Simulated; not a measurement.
## What moves the field gradients of Mo2C?

Cell of run 1: a structure deposited in the COD.

Space group Pbcn (No. 60); a = 4.7350, b = 6.0250, c = 5.2100 Å.

| site | Wyckoff | site symmetry | x | y | z |
| --- | --- | --- | --- | --- | --- |
| Mo | 8d | 1 | 0.2450 | 0.1250 | 0.0830 |
| C | 4c | .2. | 0.0000 | 0.3750 | 0.2500 |

One atom of each set is listed.

Relaxed positions (PBE, cell held):

Mo (0.2455, 0.1221, 0.0796)
C (0.0000, 0.3770, 0.2500)

All runs are DFT with the program (plane waves and PAW, scalar-relativistic unless spin–orbit coupling is named, Γ-centred meshes, Fermi–Dirac smearing where given) in this cell.

Run 1: PBE, atoms as given; 420 eV, 9×7×9 k-points, smearing 0.02 eV.
Run 2: PBE, atoms relaxed; 420 eV, 9×7×9 k-points, smearing 0.05 eV.
Run 3: r2SCAN, at the relaxed atoms; 500 eV, 9×7×9 k-points, smearing 0.05 eV.
Run 4: PBE with spin–orbit coupling, at the relaxed atoms; 420 eV, 9×7×9 k-points, smearing 0.05 eV.
Run 5: LDA, at the relaxed atoms; 420 eV, 9×7×9 k-points, smearing 0.05 eV.
Run 6: PBEsol, at the relaxed atoms; 420 eV, 9×7×9 k-points, smearing 0.05 eV.

| run | Mo V_zz (η) | C V_zz (η) |
| --- | --- | --- |
| 1 | -6.60 (0.39) | 0.22 (0.31) |
| 2 | ? | ? |
| 3 | -6.23 (0.55) | -0.21 (0.81) |
| 4 | -5.85 (0.54) | -0.21 (0.90) |
| 5 | -5.96 (0.54) | -0.21 (0.92) |
| 6 | -5.80 (0.54) | -0.21 (0.89) |

V_zz in 10²¹ V/m².

Q: Estimate the row of run 2.

A: Mo: -5.89 (0.54); C: -0.21 (0.89). It lies nearest to run 4, from whose tensors on these sites it differs by 0.06 at most (largest principal value of the difference, on Mo). Taken one at a time, the positions of the atoms (as given or relaxed) move the tensors on these sites by up to 0.78 (largest principal value of the change, on Mo), the functional (between the two that differ most) by 0.44 (Mo), spin–orbit coupling by 0.06 (Mo). Without a gap such differences can lie within the error of the k-mesh, so this order isn't firm. On some sites the largest principal value moves to another axis from run to run, and the sign of V_zz can flip with it.

In runs 1, 2, 3, 4, 5, 6 there is no gap above 0.1 eV, so the gradients can move by 10 % or more with the k-mesh. In run 1 the atoms aren't at the calculated equilibrium (largest force 0.56 eV/Å). The cell isn't the equilibrium one in run 5 (calculated pressure -10 GPa), and the entry's cell may itself be off.

Cost: 6 timed runs behind this (inputs of 12 atoms) took 10 to 98 s of wall time each (median 15 s), on 4 threads of Intel Xeon 6975P-C (Granite Rapids). Launch command: `dft run input.yaml --threads 4 --pin off --max-ram 8192MiB --backend cpu --events-out ev --progress --plain --runs-dir out`. The hosts were shared, so the times are rough. The program was a development build.
